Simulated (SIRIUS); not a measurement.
# Au (Im-3m) in SIRIUS: notebook, part 3 of 3

SIRIUS 7.12.0.

## Step 8: Equation of state, PBEsol, 19.30 Å³/atom (volume scaled by 1.06)

Input file sirius.json:

```json
{
  "control": {
    "processing_unit": "cpu",
    "std_evp_solver_name": "lapack",
    "gen_evp_solver_name": "lapack",
    "verbosity": 2,
    "print_forces": false,
    "ortho_rf": true,
    "use_second_variation": true,
    "rmt_max": 3.0,
    "num_bands_to_print": 24,
    "save_wf": true
  },
  "parameters": {
    "electronic_structure_method": "full_potential_lapwlo",
    "xc_functionals": ["XC_GGA_X_PBE_SOL", "XC_GGA_C_PBE_SOL"],
    "core_relativity": "dirac",
    "valence_relativity": "iora",
    "num_fv_states": 25,
    "smearing": "fermi_dirac",
    "smearing_width": 0.0018374661,
    "pw_cutoff": 20,
    "gk_cutoff": 3.52,
    "lmax_apw": 11,
    "lmax_rho": 8,
    "lmax_pot": 8,
    "num_mag_dims": 0,
    "auto_rmt": 0,
    "ngridk": [11, 11, 11],
    "shiftk": [0, 0, 0],
    "num_dft_iter": 80,
    "energy_tol": 1e-07,
    "density_tol": 1e-05,
    "use_symmetry": true
  },
  "settings": {"tol_ne": 1e-10},
  "iterative_solver": {"type": "exact"},
  "mixer": {"type": "anderson", "beta": 0.5, "max_history": 8},
  "unit_cell": {
    "lattice_vectors": [
      [-3.1932076586, 3.1932076586, 3.1932076586],
      [3.1932076586, -3.1932076586, 3.1932076586],
      [3.1932076586, 3.1932076586, -3.1932076586]
    ],
    "atom_types": ["Au"],
    "atom_files": {"Au": "Au.json"},
    "atoms": {"Au": [[0.0, 0.0, 0.0]]}
  }
}
```

Input file Au.json:

```json
{
  "name": "gold",
  "symbol": "Au",
  "number": 79,
  "mass": 196.966569,
  "rmin": 1e-06,
  "rmt": 2.61,
  "nrmt": 800,
  "rinf": 13.44,
  "core": "1s2s2p3s3p3d4s4p4d",
  "valence": [
    {"basis": [{"enu": 0.05, "dme": 0, "n": 0, "auto": 0}, {"enu": 0.05, "dme": 1, "n": 0, "auto": 0}]},
    {"l": 0, "n": 1, "basis": [{"enu": 0.15, "dme": 0, "n": 0, "auto": 0}]},
    {"l": 1, "n": 2, "basis": [{"enu": 0.15, "dme": 0, "n": 0, "auto": 0}]},
    {"l": 2, "n": 3, "basis": [{"enu": 0.15, "dme": 0, "n": 0, "auto": 0}]},
    {"l": 3, "n": 4, "basis": [{"enu": 0.15, "dme": 0, "n": 0, "auto": 0}]},
    {"l": 4, "n": 5, "basis": [{"enu": 0.15, "dme": 0, "n": 0, "auto": 0}]}
  ],
  "lo": [
    {"l": 0, "basis": [{"enu": 0.15, "dme": 0, "n": 0, "auto": 0}, {"enu": 0.15, "dme": 1, "n": 0, "auto": 0}]},
    {
      "l": 0,
      "basis": [{"enu": -3.6044, "dme": 0, "n": 5, "auto": 1}, {"enu": -3.6044, "dme": 1, "n": 5, "auto": 1}]
    },
    {
      "l": 0,
      "basis": [{"enu": -3.6044, "dme": 1, "n": 5, "auto": 1}, {"enu": 0.15, "dme": 0, "n": 0, "auto": 0}]
    },
    {"l": 0, "basis": [{"enu": 0.15, "dme": 0, "n": 0, "auto": 0}, {"enu": 2.4988, "dme": 0, "n": 0, "auto": 0}]},
    {"l": 1, "basis": [{"enu": 0.15, "dme": 0, "n": 0, "auto": 0}, {"enu": 0.15, "dme": 1, "n": 0, "auto": 0}]},
    {
      "l": 1,
      "basis": [{"enu": -1.8279, "dme": 0, "n": 5, "auto": 1}, {"enu": -1.8279, "dme": 1, "n": 5, "auto": 1}]
    },
    {
      "l": 1,
      "basis": [{"enu": -1.8279, "dme": 1, "n": 5, "auto": 1}, {"enu": 0.15, "dme": 0, "n": 0, "auto": 0}]
    },
    {"l": 1, "basis": [{"enu": 0.15, "dme": 0, "n": 0, "auto": 0}, {"enu": 2.8511, "dme": 0, "n": 0, "auto": 0}]},
    {"l": 2, "basis": [{"enu": 0.15, "dme": 0, "n": 0, "auto": 0}, {"enu": 0.15, "dme": 1, "n": 0, "auto": 0}]},
    {"l": 2, "basis": [{"enu": 0.15, "dme": 1, "n": 0, "auto": 0}, {"enu": 0.15, "dme": 2, "n": 0, "auto": 0}]},
    {"l": 2, "basis": [{"enu": 0.15, "dme": 0, "n": 0, "auto": 0}, {"enu": 2.44, "dme": 0, "n": 0, "auto": 0}]},
    {"l": 3, "basis": [{"enu": 0.15, "dme": 0, "n": 0, "auto": 0}, {"enu": 0.15, "dme": 1, "n": 0, "auto": 0}]},
    {
      "l": 3,
      "basis": [{"enu": -2.6391, "dme": 0, "n": 4, "auto": 1}, {"enu": -2.6391, "dme": 1, "n": 4, "auto": 1}]
    },
    {
      "l": 3,
      "basis": [{"enu": -2.6391, "dme": 1, "n": 4, "auto": 1}, {"enu": 0.15, "dme": 0, "n": 0, "auto": 0}]
    },
    {"l": 3, "basis": [{"enu": 0.15, "dme": 0, "n": 0, "auto": 0}, {"enu": 3.5557, "dme": 0, "n": 0, "auto": 0}]},
    {"l": 4, "basis": [{"enu": 0.15, "dme": 0, "n": 0, "auto": 0}, {"enu": 0.15, "dme": 1, "n": 0, "auto": 0}]},
    {"l": 4, "basis": [{"enu": 0.15, "dme": 0, "n": 0, "auto": 0}, {"enu": 2.9685, "dme": 0, "n": 0, "auto": 0}]}
  ],
  "free_atom": [... radial grid and density of the free atom, the start of the SCF ...]
}
```

Input file sirius_start.json:

```json
{
  "control": {
    "processing_unit": "cpu",
    "std_evp_solver_name": "lapack",
    "gen_evp_solver_name": "lapack",
    "verbosity": 1,
    "print_forces": false,
    "ortho_rf": true,
    "use_second_variation": true,
    "rmt_max": 3.0,
    "num_bands_to_print": 24,
    "save_wf": false
  },
  "parameters": {
    "electronic_structure_method": "full_potential_lapwlo",
    "xc_functionals": ["XC_LDA_X", "XC_LDA_C_PW"],
    "core_relativity": "dirac",
    "valence_relativity": "iora",
    "num_fv_states": 25,
    "smearing": "fermi_dirac",
    "smearing_width": 0.0055123983,
    "pw_cutoff": 20,
    "gk_cutoff": 2.82,
    "lmax_apw": 11,
    "lmax_rho": 8,
    "lmax_pot": 8,
    "num_mag_dims": 0,
    "auto_rmt": 0,
    "ngridk": [4, 4, 4],
    "shiftk": [0, 0, 0],
    "num_dft_iter": 30,
    "energy_tol": 0.01,
    "density_tol": 0.05,
    "use_symmetry": true
  },
  "settings": {"tol_ne": 1e-10},
  "iterative_solver": {"type": "exact"},
  "mixer": {"type": "anderson", "beta": 0.5, "max_history": 8},
  "unit_cell": {
    "lattice_vectors": [
      [-3.1932076586, 3.1932076586, 3.1932076586],
      [3.1932076586, -3.1932076586, 3.1932076586],
      [3.1932076586, 3.1932076586, -3.1932076586]
    ],
    "atom_types": ["Au"],
    "atom_files": {"Au": "Au.json"},
    "atoms": {"Au": [[0.0, 0.0, 0.0]]}
  }
}
```

Launch:

```sh
> OMP_NUM_THREADS=1 sirius.scf --input=sirius_start.json --output=start.json
> OMP_NUM_THREADS=1 sirius.scf --input=sirius.json --output=output.json --task=1
```

Run time: 47 s. Hardware: 1 thread of Arm Neoverse V1, shared host; peak memory 0.35 GiB.

It converged, with:

```
Free energy                                       : -518176.9965 eV
Band gap on the k mesh                            : none (metal or under the smearing width)
All electrons inside the program's atomic spheres : Au 77.63 (radii Au 2.61 bohr)
```

## Step 9: Equation of state, PBEsol

Potentials or basis: all-electron FP-LAPW, apw+lo standard.

No new run: the results of the series are fitted here.

What came out:

* Equilibrium volume: 17.07 Å³/atom (rough: see the caveat)
* Bulk modulus: 167 GPa (rough)

Energy against volume, from the lowest point:
```csv
volume (Å³/atom),energy (meV/atom)
17.115,0.00
17.479,4.85
17.843,16.27
18.207,34.08
18.571,56.95
18.935,84.22
19.299,115.48
```

Caveat: the minimum lies near or beyond the end of the volumes run.
